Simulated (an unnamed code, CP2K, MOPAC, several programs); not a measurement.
# Many methods on one cell: Ba2ZnSb2 (Ibam)

A 10-atom cell of Ba2ZnSb2 from a published structure, relaxed with r2SCAN in the unnamed code, was computed with several methods. Space group Ibam (No. 72), orthorhombic; a = 7.244 Å, b = 14.248 Å, c = 7.013 Å in the conventional setting, 36.19 Å³ an atom. Around Ba lie 2 Zn at 3.38 Å and 6 Sb at 3.57–3.64 Å; around Zn lie 4 Sb at 2.78 Å and 4 Ba at 3.38 Å; around Sb lie 2 Zn at 2.78 Å and 6 Ba at 3.57–3.64 Å. Spin-unpolarised calculation; the starting structure is a published one, and the numbers are computed.

```cif
data_structure
_symmetry_space_group_name_H-M 'P 1'
_symmetry_Int_Tables_number 1
_cell_length_a 8.7270
_cell_length_b 8.7270
_cell_length_c 8.7270
_cell_angle_alpha 130.959
_cell_angle_beta 70.568
_cell_angle_gamma 132.622
_cell_volume 361.87
loop_
_atom_site_label
_atom_site_type_symbol
_atom_site_fract_x
_atom_site_fract_y
_atom_site_fract_z
_atom_site_occupancy
Ba1 Ba 0.36356 0.29570 0.65926 1
Ba2 Ba 0.63644 0.70430 0.34074 1
Ba3 Ba 0.86356 0.20430 0.06786 1
Ba4 Ba 0.13644 0.79570 0.93214 1
Zn1 Zn 0.25000 0.75000 0.50000 1
Zn2 Zn 0.75000 0.25000 0.50000 1
Sb1 Sb 0.11006 0.29533 0.40539 1
Sb2 Sb 0.88994 0.70467 0.59461 1
Sb3 Sb 0.61006 0.20467 0.81473 1
Sb4 Sb 0.38994 0.79533 0.18527 1
```

Gaps and times are for a single point on this cell; volume and bulk modulus come from each method's own relaxation or energy curve at fixed shape, which is too stiff where a cell has free coordinates or axes. Times are rough, from shared hosts (Arm Neoverse V1), and each method has its own mesh and cell size. A double dagger marks a value from a curve with shape and coordinates held. PM7 (MOPAC) and PM6 (MOPAC): levels, charges or heat of formation failed a check of plausibility, so no values are given. A star marks a curve whose lowest point is an end point. PM6 (MOPAC), PM7 (MOPAC) treat a cluster of cells at its zone centre, which samples few k points: where these miss a band edge, the gap comes out too large for that reason alone. Gaps from k meshes are read at a limited set of points (mesh, symmetry points, PBE's band edges), so each method's own least gap may be somewhat smaller. xTB and the PM methods were fitted mostly to molecules, and can miss a solid's gap by electronvolts. Minimal bases can be far off for gaps. d marks a direct gap, i an indirect one (no mark: not told apart), a dash a value that wasn't computed or didn't pass its checks.

| method | kind | gap (eV) | own volume (Å³/atom) | bulk modulus (GPa) | atoms computed | processor time |
| --- | --- | --- | --- | --- | --- | --- |
| light PBE (260 eV, its own mesh) | light plane-wave | 0.37 i | – | – | 10 | 8.9 s |
| PM7 (MOPAC) | semi-empirical | – | – | – | 80 | – |
| PBE/SZV (CP2K) | small basis | 0.55 d | 40.38*‡ | – | 10 | – |
| PBE | semilocal | 0.38 i | 36.46 | 35‡ | 10 | 110 s |
| PBE/DZVP (CP2K) | small basis | 0.42 i | 37.50‡ | 34‡ | 10 | – |
| PM6 (MOPAC) | semi-empirical | – | – | – | 80 | – |
| r2SCAN | semilocal | 0.61 i | 36.19 | 38‡ | 10 | 3.7 min |

Against r2SCAN (0.61 eV) the nearest gap at the points sampled is that of PBE/SZV (CP2K) (-0.06 eV) and the farthest that of light PBE (260 eV, its own mesh) (-0.24 eV). r2SCAN is only a yardstick of convenience: semilocal gaps usually lie below measured ones, which GLLB-SC and hybrids aim to mend.

Volumes against r2SCAN's: PBE +0.8 %.

Runs without a result: GFN1-xTB (tblite) (single point), GFN2-xTB (tblite) (single point), GLLB-SC (GPAW) (single point, out of time).

No spin-orbit coupling is included; it can move band edges with weight on the heavy atoms by tenths of an eV.
